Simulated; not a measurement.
## KRuN: convergence with k mesh

KRuN:

```xyz
3
Lattice="2.8411 -1.6455 0.0000 2.8411 1.6455 0.0000 -1.8915 0.0000 5.6029" Properties=species:S:1:pos:R:3 pbc="T T T"
Ru    1.3560    0.0048    3.0329
K     5.1354    0.0284    0.3612
N     3.2967   -0.0098    2.6790
```

The cell comes from a database or a generator and needn't be the stable form of this composition.

The cell isn't the ideal one: atoms moved at random, drawn with an rms of 0.05 Å.

```yaml
Program: an electronic-structure code
Task: convergence study
Functional: LDA
Potentials_or_basis: built-in PAW
Cutoff: "420 eV (not typed: the program's choice for these potentials)"
k_mesh: 3 × 3 × 2
Occupations: methfessel-paxton, width 0.1 eV
Spin: no spin polarisation
```

These are the settings of the first run; the series varies k mesh, with any setting tied to it.

Hardware: 2 threads of Arm Neoverse V1 (shared host).

| k mesh | energy less the tightest run, at zero smearing (meV/atom) | pressure (GPa) | largest force (eV/Å) | gap on the mesh (eV) | SCF cycles | CPU time (s) | peak memory (GiB) |
| --- | --- | --- | --- | --- | --- | --- | --- |
| 3 × 3 × 2 | 24.71 | -7.06 | 1.314 | 0.812 | 7 | 1.9 | 0.28 |
| 4 × 4 × 2 | -24.75 | -6.87 | 0.861 | 0.870 | 7 | 2.5 | 0.3 |
| 5 × 5 × 3 | 9.99 | -6.63 | 0.737 | 0.676 | 7 | 4.8 | 0.33 |
| 7 × 7 × 4 | -0.53 | -6.66 | 0.766 | 0.819 | 7 | 11 | 0.38 |
| 8 × 8 × 5 | 0.79 | -6.69 | 0.752 | 0.641 | 7 | 17 | 0.43 |
| 11 × 11 × 6 | -0.07 | -6.69 | 0.763 | 0.550 | 7 | 37 | 0.6 |
| 13 × 13 × 7 | 0.02 | -6.68 | 0.761 | 0.604 | 7 | 59 | 0.78 |
| 15 × 15 × 8 | 0.00 | -6.68 | 0.764 | 0.573 | 7 | 91 | 1 |

Against the tightest run, the energy stays within 1 meV/atom from 7 × 7 × 4 on; the pressure stays within 0.1 GPa from 5 × 5 × 3 on; the largest force stays within 0.005 eV/Å from 11 × 11 × 6 on. Not settled before the last step: the gap on the mesh (to 0.01 eV). Meshes of other sizes hit other points, so gaps and Fermi surfaces needn't settle smoothly. The tightest run that finished is the yardstick and may itself not be fully converged.

Caveat, for the tightest run too: odd divisions of the mesh miss points on the zone boundary, where band edges often lie, so the gap on the mesh can be too wide; the PAW data sets come from PBE, with cores solved anew for the run's functional, which leaves a small shift of forces and pressure.
